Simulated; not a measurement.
Bands of ZrCl

```
Zr Cl
1.0
     1.70500    0.98438    8.88667
    -1.70500    0.98438    8.88667
     0.00000   -1.96876    8.88667
Zr Cl
2 2
Direct
  0.12760 0.12760 0.12760
  0.87240 0.87240 0.87240
  0.37080 0.37080 0.37080
  0.62920 0.62920 0.62920
```

Atoms are numbered in the order listed.

Conventional cell: a = 3.410 Å, b = 3.410 Å, c = 26.660 Å, α = 90.00°, β = 90.00°, γ = 120.00°. Zr (atom 1) is surrounded by 3 Zr at 2.87 Å and 3 Cl at 3.11 Å. Cl (atom 3) has 3 Cl at 2.80 Å and 3 Zr at 3.11 Å as nearest neighbours.

The geometry is COD entry 1530903, unchecked; take it as a test cell.

Theory: DFT, LDA, all-electron LAPW, scalar-relativistic.

Settings: a Γ-centred 9×9×9 k mesh, Fermi–Dirac smearing of 0.02 eV, basis error target 0.5 meV/atom, no spin polarisation.

Points in fractions of the reciprocal vectors of this cell: Γ (0, 0, 0), T (0.5, 0.5, 0.5), H2 (0.825, 0.175, 0.5), H0 (0.5, -0.175, 0.175), L (0.5, 0, 0), S0 (0.337, -0.337, 0), S2 (0.663, 0, 0.337), F (0.5, 0, 0.5). The path runs Γ–T–H2–H0–L–Γ–S0–S2–F. Energies are in eV from the Fermi level; (×n) counts levels within 4 meV of each other, which need not be degenerate by symmetry.

(1) Metal or insulator at this level of theory?

(2) Tabulate bands 39 to 46, counted from the lowest band of the run, along the path.

Results:

(1) No gap opens: metallic or semimetallic.

(2) 
| k (1/Å) | point | band 39 | band 40 | band 41 | band 42 | band 43 | band 44 | band 45 | band 46 |
| --- | --- | --- | --- | --- | --- | --- | --- | --- | --- |
| 0.00 | Γ | -1.89 | -1.67 | -1.00 | -1.00 | 0.16 | 0.16 | 0.24 | 0.24 |
| 0.05 |  | -1.89 | -1.65 | -1.00 | -1.00 | 0.16 | 0.16 | 0.25 | 0.25 |
| 0.10 |  | -1.88 | -1.60 | -1.02 | -1.02 | 0.15 | 0.15 | 0.28 | 0.28 |
| 0.15 |  | -1.87 | -1.52 | -1.04 | -1.04 | 0.14 | 0.14 | 0.31 | 0.31 |
| 0.20 |  | -1.86 | -1.43 | -1.07 | -1.07 | 0.14 | 0.14 | 0.34 | 0.34 |
| 0.25 |  | -1.86 | -1.34 | -1.09 | -1.09 | 0.14 | 0.14 | 0.37 | 0.37 |
| 0.30 |  | -1.85 | -1.28 | -1.11 | -1.11 | 0.14 | 0.14 | 0.39 | 0.39 |
| 0.35 | T | -1.85 | -1.26 | -1.12 | -1.12 | 0.14 | 0.14 | 0.40 | 0.40 |
| 0.52 |  | -1.95 | -1.26 | -1.17 | -1.08 | -0.04 | 0.16 | 0.34 | 0.44 |
| 0.70 |  | -2.14 | -1.58 | -1.16 | -1.14 | -0.43 | -0.01 | 0.54 | 0.68 |
| 0.87 |  | -2.07 | -1.65 | -1.50 | -1.23 | -0.81 | 0.00 | 0.72 | 1.23 |
| 1.04 |  | -2.37 | -1.97 | -1.41 | -1.37 | -0.98 | 0.25 | 0.91 | 1.45 |
| 1.21 |  | -2.45 | -2.21 | -1.65 | -1.13 | -0.89 | 0.67 | 1.04 | 1.42 |
| 1.38 |  | -2.52 | -2.19 | -1.84 | -0.96 | -0.76 | 0.87 | 1.13 | 1.33 |
| 1.55 | H2 | -2.33 | -2.28 | -1.85 | -0.89 | -0.74 | 0.79 | 0.90 | 1.29 |
| 1.59 |  | -2.34 | -2.27 | -1.85 | -0.89 | -0.74 | 0.76 | 0.92 | 1.29 |
| 1.62 |  | -2.34 | -2.26 | -1.85 | -0.89 | -0.74 | 0.73 | 0.94 | 1.29 |
| 1.66 |  | -2.35 | -2.26 | -1.85 | -0.89 | -0.74 | 0.71 | 0.96 | 1.28 |
| 1.69 |  | -2.35 | -2.26 | -1.85 | -0.89 | -0.74 | 0.71 | 0.96 | 1.28 |
| 1.72 |  | -2.34 | -2.26 | -1.85 | -0.89 | -0.74 | 0.73 | 0.94 | 1.29 |
| 1.76 |  | -2.34 | -2.27 | -1.85 | -0.89 | -0.74 | 0.76 | 0.92 | 1.29 |
| 1.79 | H0 | -2.33 | -2.28 | -1.85 | -0.89 | -0.74 | 0.79 | 0.90 | 1.29 |
| 1.89 |  | -2.37 | -2.18 | -1.84 | -0.88 | -0.77 | 0.53 | 0.96 | 1.39 |
| 1.98 |  | -2.29 | -2.17 | -1.89 | -0.86 | -0.82 | 0.37 | 1.07 | 1.54 |
| 2.07 |  | -2.25 | -2.14 | -1.96 | -0.85 | -0.80 | 0.32 | 1.20 | 1.73 |
| 2.16 |  | -2.40 | -2.23 | -1.82 | -0.85 | -0.76 | 0.37 | 1.30 | 1.88 |
| 2.25 |  | -2.56 | -2.38 | -1.62 | -0.83 | -0.77 | 0.47 | 1.38 | 1.97 |
| 2.35 |  | -2.71 | -2.49 | -1.48 | -0.82 | -0.80 | 0.57 | 1.44 | 2.06 |
| 2.44 | L | -2.81 | -2.52 | -1.43 | -0.82 | -0.81 | 0.61 | 1.47 | 2.10 |
| 2.59 |  | -2.73 | -2.47 | -1.41 | -0.95 | -0.79 | 0.61 | 1.53 | 1.63 |
| 2.74 |  | -2.46 | -2.30 | -1.34 | -1.19 | -0.78 | 0.59 | 0.97 | 1.68 |
| 2.90 |  | -2.36 | -2.07 | -1.42 | -1.24 | -0.75 | 0.54 | 0.57 | 1.75 |
| 3.05 |  | -2.30 | -1.90 | -1.54 | -1.13 | -0.60 | 0.43 | 0.55 | 1.14 |
| 3.20 |  | -2.10 | -1.61 | -1.49 | -1.05 | -0.30 | 0.28 | 0.52 | 0.67 |
| 3.35 |  | -1.95 | -1.53 | -1.19 | -1.01 | 0.00 | 0.18 | 0.36 | 0.37 |
| 3.51 | Γ | -1.89 | -1.67 | -1.00 | -1.00 | 0.16 | 0.16 | 0.24 | 0.24 |
| 3.69 |  | -1.97 | -1.52 | -1.24 | -1.03 | -0.04 | 0.20 | 0.36 | 0.43 |
| 3.86 |  | -2.22 | -1.63 | -1.52 | -1.14 | -0.40 | 0.35 | 0.53 | 0.85 |
| 4.04 |  | -2.11 | -1.91 | -1.55 | -1.35 | -0.73 | 0.41 | 0.53 | 1.39 |
| 4.22 |  | -2.04 | -2.01 | -1.65 | -1.31 | -0.92 | 0.29 | 0.44 | 1.58 |
| 4.40 |  | -2.27 | -1.96 | -1.89 | -1.00 | -1.00 | 0.24 | 0.47 | 1.79 |
| 4.57 |  | -2.44 | -2.06 | -1.87 | -0.94 | -0.84 | 0.51 | 0.57 | 1.71 |
| 4.75 | S0 | -2.35 | -2.26 | -1.85 | -0.89 | -0.74 | 0.71 | 0.96 | 1.28 |
| 4.79 |  | -2.35 | -2.25 | -1.85 | -0.89 | -0.74 | 0.71 | 0.95 | 1.29 |
| 4.82 |  | -2.35 | -2.25 | -1.85 | -0.89 | -0.74 | 0.71 | 0.93 | 1.30 |
| 4.85 |  | -2.35 | -2.25 | -1.85 | -0.89 | -0.74 | 0.72 | 0.91 | 1.31 |
| 4.89 |  | -2.35 | -2.25 | -1.85 | -0.89 | -0.74 | 0.72 | 0.91 | 1.31 |
| 4.92 |  | -2.35 | -2.25 | -1.85 | -0.89 | -0.74 | 0.71 | 0.93 | 1.30 |
| 4.95 |  | -2.35 | -2.25 | -1.85 | -0.89 | -0.74 | 0.71 | 0.95 | 1.29 |
| 4.99 | S2 | -2.35 | -2.26 | -1.85 | -0.89 | -0.74 | 0.71 | 0.96 | 1.28 |
| 5.07 |  | -2.32 | -2.32 | -1.88 | -0.91 | -0.76 | 0.77 | 1.14 | 1.19 |
| 5.16 |  | -2.34 | -2.31 | -1.92 | -0.95 | -0.83 | 0.73 | 1.19 | 1.39 |
| 5.25 |  | -2.44 | -2.15 | -1.93 | -0.99 | -0.96 | 0.63 | 1.40 | 1.52 |
| 5.33 |  | -2.59 | -1.94 | -1.91 | -1.11 | -1.03 | 0.54 | 1.57 | 1.68 |
| 5.42 |  | -2.72 | -1.97 | -1.68 | -1.23 | -1.05 | 0.46 | 1.56 | 2.01 |
| 5.50 |  | -2.81 | -2.02 | -1.53 | -1.29 | -1.07 | 0.41 | 1.52 | 2.32 |
| 5.59 | F | -2.85 | -2.06 | -1.49 | -1.29 | -1.08 | 0.40 | 1.49 | 2.47 |

The run behind this (4 atoms in its input) took 36 s on one thread of AMD EPYC 9R45 (Zen 5), with a peak memory of 0.78 GiB. Launch command: `dft run input.yaml --threads 1 --pin off --max-ram 4096MiB --backend cpu --events-out ev --progress --plain --runs-dir out`. The host was shared with other jobs. The program was a development build.
